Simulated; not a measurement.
Computed with DFT PBE, scalar-relativistic, plane waves, PAW. Settings: cutoff 420 eV, Γ-centred meshes spaced at most about 0.3 Å⁻¹, and about 0.25 Å⁻¹ or finer for metals (2π included), Gaussian smearing. No spin polarisation.

Temperature and zero-point effects are left out.

Question: Order these relaxed structures of CdSe2 by energy, lowest first, with the energy over the lowest of them.
A.

```
CELL_PARAMETERS angstrom
6.74226 0.00000 0.00000
0.00000 6.74226 0.00000
0.00000 0.00000 6.74226
ATOMIC_POSITIONS crystal
Cd 0.50000 0.50000 0.00000
Cd 0.50000 0.00000 0.50000
Cd 0.00000 0.50000 0.50000
Cd 0.00000 0.00000 0.00000
Se 0.10260 0.89740 0.39740
Se 0.89740 0.39740 0.10260
Se 0.39740 0.10260 0.89740
Se 0.60260 0.60260 0.60260
Se 0.89740 0.10260 0.60260
Se 0.10260 0.60260 0.89740
Se 0.60260 0.89740 0.10260
Se 0.39740 0.39740 0.39740
```

B.

```
CELL_PARAMETERS angstrom
2.14783 1.24005 5.13363
-2.14783 1.24005 5.13363
0.00000 -2.48011 5.13363
ATOMIC_POSITIONS crystal
Cd 0.99982 0.99982 0.99982
Se 0.24699 0.24699 0.24699
Se 0.41989 0.41989 0.41989
```

Answer: A (0 meV/atom), B (275 meV/atom). Forms: A pyrite type, Pa-3; B R3m. Counting Se atoms around Cd (those within 1.25 times the shortest such distance or 1.15 times the sum of covalent radii): A has Cd 6; B has Cd 6. A holds Se–Se pairs (shortest 2.40 Å); in B the shortest Se–Se distance is 2.66 Å, near bonding range too. Origin: A, reached from a Materials Project cell; B, invented.

No dispersion correction is applied, so the spacing and binding between layers, chains or molecules are poorly described (R3m), and this can change margins and order among such cells. Cells relaxed within their symmetry can be saddle points. Some structure types and database cells were kept out of the candidates from the start, so a known form may be missing.
